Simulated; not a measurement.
**CrN: from the end of a run back to its start**

CrN is taken as a measured crystal structure (space group Fm-3m, primitive cell doubled), 4 atoms in the cell. Source: COD entry 1008956, which need not be the ambient phase.

```
CELL_PARAMETERS angstrom
0.00000 4.14800 4.14800
2.07400 0.00000 2.07400
2.07400 2.07400 0.00000
ATOMIC_POSITIONS crystal
Cr 0.00000 0.00000 0.00000
Cr 0.50000 0.00000 0.00000
N 0.25000 0.50000 0.50000
N 0.75000 0.50000 0.50000
```

Numbers behind element symbols give the atom's place in this list.

Level of theory: DFT, PBE, PAW, plane waves, scalar-relativistic.

```yaml
plane_wave_cutoff: 420 eV
k_point_mesh: 5×9×9 (Γ-centred)
occupations: Fermi–Dirac smearing, 0.02 eV
```

The total moment includes the space between the atomic spheres.

The mesh has less symmetry than the lattice, which lowers the symmetry of the run.

A plain SCF has the search for lower states switched off and ends at the first converged state.

One run gave this history:

```tsv
iteration	Harris–Foulkes energy + 7527 (eV)	largest residual (eV)	M (μB)	absolute moment (μB)
1	0.1396	1.52e+01	0.20	0.20
2	2.5807	1.11e+00	0.33	0.34
3	2.7385	1.54e-01	0.51	0.52
4	2.7733	8.19e-02	0.66	0.69
5	2.7791	3.18e-02	0.90	0.93
6	2.7672	3.77e-02	1.16	1.20
8	2.7177	7.94e-02	1.87	1.94
10	2.6276	4.76e-02	2.52	2.65
12	2.5175	3.27e-02	2.98	3.12
13	2.4676	3.94e-02	3.24	3.38
15	2.3784	3.35e-02	3.71	3.86
17	2.2900	4.66e-02	4.08	4.21
19	2.1648	9.58e-03	4.81	4.93
20	2.1629	4.46e-04	4.88	5.00
22	2.1625	2.36e-06	4.92	5.05
24	2.1625	2.96e-08	4.92	5.04
```

It ended ferromagnetic, site moments Cr1 2.12, Cr2 2.12 μB, total 4.92 μB per cell, no gap on the k-mesh.

**Question.** These set-ups ended in different states. Which one gave the run above?
A. a moment on one site alone, plain SCF [Cr2 3.00 μB]
B. usual moments times 0.65, signs +-, plain SCF [Cr1 1.95, Cr2 -1.95 μB]
C. parallel moments scaled by 0.03, plain SCF [Cr1 0.09, Cr2 0.09 μB]

**Answer.** C. The others ended as follows, with energies against this run: “usual moments times 0.65, signs +-, plain SCF” antiferromagnetic, -94.0 meV/atom; “a moment on one site alone, plain SCF” magnetic with very unequal moments on like atoms, +47.9 meV/atom.

Run times: 3 timed runs behind this (inputs of 4 atoms) needed 4.7 to 17 s of wall time each, on 2 threads (processor not recorded). The program was a development build.
